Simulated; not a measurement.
# CaC2: equation of state with PBE

CaC2:

```
Ca C
1.0
    -1.89488    2.44326    2.68013
     1.89488   -2.44326    2.68013
     1.89488    2.44326   -2.68013
Ca C
1 2
Cartesian
  0.0000 0.0000 0.0000
  0.0000 0.6292 2.6801
  1.8949 1.8141 0.0000
```

The cell comes from a database or a generator and needn't be the stable form of this composition.

```json
{
  "Program": "unnamed code",
  "Task": "equation of state",
  "Functional": "PBE",
  "Potentials or basis": "built-in PAW",
  "Cutoff": "420 eV",
  "Density cutoff": "1680 eV",
  "k mesh": "9 × 9 × 9",
  "Occupations": "fermi-dirac, width 0.05 eV",
  "Spin": "no spin polarisation"
}
```

The equilibrium volume is 16.51 Å³/atom. The bulk modulus at fixed shape and positions is 92 GPa. The pressure derivative of the bulk modulus is 3.8.

Energy against volume, from the lowest point:
```tsv
volume (Å³/atom)	energy (meV/atom)
15.552	17.50
15.882	7.22
16.213	1.54
16.544	0.00
16.875	2.23
17.206	7.89
17.537	16.66
```

All runs of the series together: 8.8 s on 2 threads of INTEL(R) XEON(R) PLATINUM 8581C CPU @ 2.30GHz (Emerald Rapids), on a shared host.

Caveat: the cell was scaled at fixed shape and fractional positions, which overstates the stiffness of a crystal with free parameters, most of all of layers and chains.
